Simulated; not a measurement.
TiSi:

```xyz
2
Lattice="1.8162 -2.1176 0.0000 1.8162 2.1176 0.0000 0.0000 0.0000 3.8039" Properties=species:S:1:pos:R:3 pbc="T T T"
Ti    1.8162    0.0000    0.0000
Si    0.0000    0.0000    1.9020
```

The cell comes from a database or a generator and needn't be the stable form of this composition.

Base run:

```yaml
Program: an electronic-structure code
Functional: PBEsol
Potentials_or_basis: all-electron LAPW, scalar-relativistic
Cutoff: 239 eV
Density_cutoff: 957 eV
Basis_error_allowed: 0.001 eV/atom
k_mesh: 10 × 10 × 7
Occupations: fermi-dirac, width 0.05 eV
Spin: no spin polarisation
```

Its results: band gap on the k mesh none (metal or under the smearing width); pressure -4.3 GPa.

Q: After a change of settings the same cell gave: band gap on the k mesh none (metal or under the smearing width); pressure 18.2 GPa. Which change was it?
A. k mesh from 10 × 10 × 7 to 6 × 6 × 4; occupations from fermi-dirac, width 0.05 eV to fermi-dirac, width 0.03 eV
B. hubbard terms from none to Ti d U = 8 eV
C. hubbard terms from none to Ti d U = 4 eV
D. potentials or basis from all-electron LAPW, scalar-relativistic to all-electron PAW datasets made for the crystal; k mesh from 10 × 10 × 7 to 8 × 8 × 6

A: B.

Caveats: U is the effective U less J, on atomic orbitals that reach past the spheres (some runs); U without spin polarisation on a metal has little footing (some runs); the U is typed as a test and isn't derived for this compound (some runs).

Not every run made on this cell is shown here.

Run times: 13 timed runs behind this (inputs of 2 atoms) took 2 to 30 s of wall time each (median 17 s), on 1 to 2 threads of various Arm Neoverse and Intel Xeon processors. Of these: PBEsol single point (4 runs), 2 to 14 s each on 1 to 2 threads; PBEsol band structure (2 runs), 17 s each on one thread. Each time covers all that its run computed. The hosts were shared with other jobs. The program was a development build.
